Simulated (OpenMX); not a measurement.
# SiC (Moissanite 3C) (F-43m) in OpenMX: reference runs, part 2 of 3

OpenMX 3.8.5. The steps go on from the part before.

**3. Single point, PBE (atoms moved at random, drawn with an rms of 0.05 Å)**

Input file SiC.dat:

```
System.CurrrentDirectory             ./
System.Name                          SiC
DATA.PATH                            ./DFT_DATA13
level.of.stdout                      1
level.of.fileout                     0
Species.Number                       2
<Definition.of.Atomic.Species
  Si  Si7.0-s2p2d1           Si_PBE13
  C   C6.0-s2p2d1            C_PBE13
Definition.of.Atomic.Species>

Atoms.Number                         2
Atoms.SpeciesAndCoordinates.Unit     FRAC
<Atoms.SpeciesAndCoordinates
    1  Si    0.0229970000   -0.0244710000   -0.0028050000   2.000  2.000
    2  C     0.7830530000    0.7450000000    0.7419040000   2.000  2.000
Atoms.SpeciesAndCoordinates>

Atoms.UnitVectors.Unit               Ang
<Atoms.UnitVectors
     0.0000000000    2.1790000000    2.1790000000
     2.1790000000    0.0000000000    2.1790000000
     2.1790000000    2.1790000000    0.0000000000
Atoms.UnitVectors>

scf.XcType                           GGA-PBE
scf.SpinPolarization                 off
scf.ElectronicTemperature            580.226
scf.energycutoff                     260.0
scf.maxIter                          100
scf.EigenvalueSolver                 band
scf.Kgrid                            11 11 11
scf.Mixing.Type                      rmm-diisk
scf.Init.Mixing.Weight               0.05
scf.Min.Mixing.Weight                0.001
scf.Max.Mixing.Weight                0.3
scf.Mixing.History                   25
scf.Mixing.StartPulay                8
scf.criterion                        1.0e-8
scf.stress.tensor                    on
MD.Type                              nomd
```

Potentials or basis: OpenMX 2013 PBE set, Si7.0-s2p2d1, C6.0-s2p2d1, grid cutoff 260 Ry.

Launch:

```sh
> openmx SiC.dat -nt 1 > SiC.std
```

SiC.out:

```text
Required cutoff energy (Ryd) for 3D-grids = 260.0000
      Used cutoff energy (Ryd) for 3D-grids = 251.4614, 251.4614, 251.4614
  Num. of grids of a-, b-, and c-axes = 24, 24, 24

  Num.Grid1.    24
  Num.Grid2.    24
  Num.Grid3.    24

  Cell_Volume =    139.636255342473 (Bohr^3)
  GridVol     =      0.010101002267 (Bohr^3)
  Cell vectors (bohr) of the grid cell (gtv)
    gtv_a =  0.000000000000,  0.171571372046,  0.171571372046
    gtv_b =  0.171571372046,  0.000000000000,  0.171571372046
    gtv_c =  0.171571372046,  0.171571372046,  0.000000000000
    |gtv_a| =  0.242638561263
    |gtv_b| =  0.242638561263
    |gtv_c| =  0.242638561263

***********************************************************

***********************************************************
                  SCF history at MD= 1
***********************************************************

   SCF=   1  NormRD=  1.000000000000  Uele= -2.847932044491
   SCF=   2  NormRD=  0.799000394906  Uele= -2.847394460703
   SCF=   3  NormRD=  0.689103642782  Uele= -2.846757505069
   SCF=   4  NormRD=  0.484937162152  Uele= -2.847477936365
   SCF=   5  NormRD=  0.340531056762  Uele= -2.851641124925
   SCF=   6  NormRD=  0.238642886687  Uele= -2.855242406376
   SCF=   7  NormRD=  0.167095436877  Uele= -2.857671403791
   SCF=   8  NormRD=  0.116987468987  Uele= -2.859142003169
   SCF=   9  NormRD=  0.003608090094  Uele= -2.861329264673
   SCF=  10  NormRD=  0.001156332300  Uele= -2.860182618467
   SCF=  11  NormRD=  0.000113412224  Uele= -2.860392111610
   SCF=  12  NormRD=  0.000009177098  Uele= -2.860413152625
   SCF=  13  NormRD=  0.000004500917  Uele= -2.860412911217
   SCF=  14  NormRD=  0.000001089838  Uele= -2.860412250960
   SCF=  15  NormRD=  0.000000118242  Uele= -2.860412071368
   SCF=  16  NormRD=  0.000000033778  Uele= -2.860412055527
   SCF=  17  NormRD=  0.000000004091  Uele= -2.860412049922

***********************************************************
        Total energy (Hartree) at MD = 1
***********************************************************

  Uele.         -2.860412049922

  Ukin.          5.849697544300
  UH0.        -244.562629456685
  UH1.           0.033707876704
  Una.          -4.745806046180
  Unl.           0.065782442385
  Uxc0.         -1.722616230884
  Uxc1.         -1.722616230884
  Ucore.       236.844435826533
  Uhub.          0.000000000000
  Ucs.           0.000000000000
  Uzs.           0.000000000000
  Uzo.           0.000000000000
  Uef.           0.000000000000
  UvdW           0.000000000000
  Utot.         -9.960044274712

  Note:
[... 19 lines left out ...]
  (see also PRB 72, 045121(2005) for the energy contributions)

  Chemical potential (Hartree)      -0.108522153459

***********************************************************
           Eigenvalues (Hartree) of SCF KS-eq.
***********************************************************

   Chemical Potential (Hatree) =  -0.10852215345949
   Number of States            =   8.00000000000003
   Eigenvalues
              Up-spin           Down-spin

   kloop=0
   k1=  -0.45454 k2=  -0.45455 k3=  -0.45454

    1   -0.58056949957839  -0.58056949957839
    2   -0.45348473975344  -0.45348473975344
    3   -0.17903910390171  -0.17903910390171
    4   -0.16870088358375  -0.16870088358375
    5    0.06633471177179   0.06633471177179
    6    0.12884083659733   0.12884083659733
    7    0.14288502375315   0.14288502375315
    8    0.27412844680572   0.27412844680572
    9    0.49033851813382   0.49033851813382
   10    0.50279448430043   0.50279448430043
   11    0.61913633164045   0.61913633164045
   12    0.65642661855204   0.65642661855204
   [... 14 higher levels ...]

   kloop=1
   k1=  -0.45454 k2=  -0.45455 k3=  -0.36363

    1   -0.58683234549945  -0.58683234549945
    2   -0.43395055129832  -0.43395055129832
    3   -0.19790316494368  -0.19790316494368
    4   -0.18104969357575  -0.18104969357575
    5    0.07512190319451   0.07512190319451
    6    0.13356201309898   0.13356201309898
    7    0.15564518536218   0.15564518536218
    8    0.27051712409843   0.27051712409843
    9    0.42012151681459   0.42012151681459
   10    0.51802483791036   0.51802483791036
   11    0.64459829511506   0.64459829511506
   12    0.64919145987834   0.64919145987834
   [... 14 higher levels ...]

   [... 663 further k-points ...]

   kloop=665
   k1=   0.00000 k2=  -0.00000 k3=   0.00000

    1   -0.70716588844637  -0.70716588844637
    2   -0.15416510082148  -0.15416510082148
    3   -0.13840728427565  -0.13840728427565
    4   -0.12832172506857  -0.12832172506857
    5    0.11674864958738   0.11674864958738
    6    0.12612575325131   0.12612575325131
    7    0.12992405020433   0.12992405020433
    8    0.13800068878034   0.13800068878034
    9    0.39477681731814   0.39477681731814
   10    0.39503232052162   0.39503232052162
   11    0.63857612691308   0.63857612691308
   12    0.67529969447028   0.67529969447028
   [... 14 higher levels ...]

***********************************************************
                   Mulliken populations
***********************************************************

  Total spin moment (muB)   0.000000000

                    Up spin      Down spin     Sum           Diff
      1   Si      1.811055839  1.811055839   3.622111677   0.000000000
      2    C      2.188944161  2.188944161   4.377888323   0.000000000

 Sum of MulP: up   =     4.00000 down          =     4.00000
              total=     8.00000 ideal(neutral)=     8.00000

  Decomposed Mulliken populations

    1   Si          Up spin      Down spin     Sum           Diff
            multiple
  s           0    0.456090441  0.456090441   0.912180882   0.000000000
   sum over m      0.456090441  0.456090441   0.912180882   0.000000000
  s           1    0.034667537  0.034667537   0.069335073   0.000000000
   sum over m      0.034667537  0.034667537   0.069335073   0.000000000
   sum over m+mul  0.490757977  0.490757977   0.981515955   0.000000000
  px          0    0.310843861  0.310843861   0.621687722   0.000000000
  py          0    0.310939449  0.310939449   0.621878898   0.000000000
  pz          0    0.310462406  0.310462406   0.620924813   0.000000000
   sum over m      0.932245716  0.932245716   1.864491432   0.000000000
  px          1    0.031896514  0.031896514   0.063793028   0.000000000
  py          1    0.031965591  0.031965591   0.063931182   0.000000000
  pz          1    0.031618337  0.031618337   0.063236673   0.000000000
   sum over m      0.095480442  0.095480442   0.190960883   0.000000000
   sum over m+mul  1.027726158  1.027726158   2.055452316   0.000000000
  d3z^2-r^2   0    0.040472698  0.040472698   0.080945396   0.000000000
  dx^2-y^2    0    0.040615236  0.040615236   0.081230471   0.000000000
  dxy         0    0.070608806  0.070608806   0.141217611   0.000000000
  dxz         0    0.070417702  0.070417702   0.140835404   0.000000000
  dyz         0    0.070457262  0.070457262   0.140914524   0.000000000
   sum over m      0.292571704  0.292571704   0.585143407   0.000000000
   sum over m+mul  0.292571704  0.292571704   0.585143407   0.000000000

    2    C          Up spin      Down spin     Sum           Diff
            multiple
  s           0    0.567145538  0.567145538   1.134291076   0.000000000
   sum over m      0.567145538  0.567145538   1.134291076   0.000000000
  s           1   -0.001363049 -0.001363049  -0.002726098   0.000000000
   sum over m     -0.001363049 -0.001363049  -0.002726098   0.000000000
   sum over m+mul  0.565782489  0.565782489   1.131564978   0.000000000
  px          0    0.543993498  0.543993498   1.087986996   0.000000000
  py          0    0.543844565  0.543844565   1.087689130   0.000000000
  pz          0    0.544561438  0.544561438   1.089122876   0.000000000
   sum over m      1.632399501  1.632399501   3.264799002   0.000000000
  px          1   -0.007152618 -0.007152618  -0.014305236   0.000000000
  py          1   -0.007148593 -0.007148593  -0.014297186   0.000000000
  pz          1   -0.007167162 -0.007167162  -0.014334323   0.000000000
   sum over m     -0.021468373 -0.021468373  -0.042936745   0.000000000
   sum over m+mul  1.610931128  1.610931128   3.221862256   0.000000000
  d3z^2-r^2   0    0.001880517  0.001880517   0.003761033   0.000000000
  dx^2-y^2    0    0.001881142  0.001881142   0.003762283   0.000000000
  dxy         0    0.002827553  0.002827553   0.005655106   0.000000000
  dxz         0    0.002819844  0.002819844   0.005639687   0.000000000
  dyz         0    0.002821489  0.002821489   0.005642978   0.000000000
   sum over m      0.012230544  0.012230544   0.024461088   0.000000000
   sum over m+mul  0.012230544  0.012230544   0.024461088   0.000000000

***********************************************************
       xyz-coordinates (Ang) and forces (Hartree/Bohr)
***********************************************************

<coordinates.forces
  2
    1    Si     4.29857   2.22300   2.17579   0.013110477353  0.006864392965  0.025463322917
    2     C     3.23996   3.32288   3.32963  -0.013078130104 -0.006882610745 -0.025439621301
coordinates.forces>

***********************************************************
       Fractional coordinates of the final structure
***********************************************************

     1     Si     0.02299700000000   0.97552900000000   0.99719500000000
     2      C     0.78305300000000   0.74500000000000   0.74190400000000
```

What came out:

| Quantity | Value |
| --- | --- |
| Free energy | -271.0266 eV |
| Pressure | 5.3 GPa |
| Largest force | 1.514 eV/Å |
| Band gap on the k mesh | 1.13 eV, indirect (least direct gap 4.46 eV) |
| Mulliken charges | Si +0.38; C -0.38 e |

Forces in eV/Å, atoms in the order of the input:
```
Si   0.674  0.353  1.309
C   -0.673 -0.354 -1.308
```

Caveat: Mulliken charges move with the basis; an odd mesh through Γ misses points on the zone boundary, where band edges often lie; the basis of atomic orbitals isn't converged, which shifts pressures, moduli and gaps.

**4. Single point, PBE, 10.14 Å³/atom (volume scaled by 0.98)**

SiC.dat: that of step 3 with these lines changed.

```diff
@@ -14,4 +14,4 @@
 <Atoms.SpeciesAndCoordinates
-    1  Si    0.0229970000   -0.0244710000   -0.0028050000   2.000  2.000
-    2  C     0.7830530000    0.7450000000    0.7419040000   2.000  2.000
+    1  Si    0.0000000000    0.0000000000    0.0000000000   2.000  2.000
+    2  C     0.7500000000    0.7500000000    0.7500000000   2.000  2.000
 Atoms.SpeciesAndCoordinates>
@@ -20,5 +20,5 @@
 <Atoms.UnitVectors
-     0.0000000000    2.1790000000    2.1790000000
-     2.1790000000    0.0000000000    2.1790000000
-     2.1790000000    2.1790000000    0.0000000000
+     0.0000000000    2.1643753983    2.1643753983
+     2.1643753983    0.0000000000    2.1643753983
+     2.1643753983    2.1643753983    0.0000000000
 Atoms.UnitVectors>
@@ -28,3 +28,2 @@
 scf.ElectronicTemperature            580.226
-scf.energycutoff                     260.0
 scf.maxIter                          100
@@ -39,3 +38,4 @@
 scf.criterion                        1.0e-8
-scf.stress.tensor                    on
 MD.Type                              nomd
+scf.Ngrid                            24 24 24
+scf.energycutoff                     260.0
```

Potentials or basis: OpenMX 2013 PBE set, Si7.0-s2p2d1, C6.0-s2p2d1, fixed grid of 24 × 24 × 24 points.

Launch:

```sh
> openmx SiC.dat -nt 1 > SiC.std
```

The run converged. Its results:

```yaml
Free_energy: -271.0622 eV
Band_gap_on_the_k_mesh: 1.44 eV, indirect (least direct gap 4.64 eV)
Mulliken_charges: Si +0.36; C -0.36 e
```

Caveat: Mulliken charges move with the basis; an odd mesh through Γ misses points on the zone boundary, where band edges often lie; the basis of atomic orbitals isn't converged, which shifts pressures, moduli and gaps.

(Part 2 of 3 ends here.)
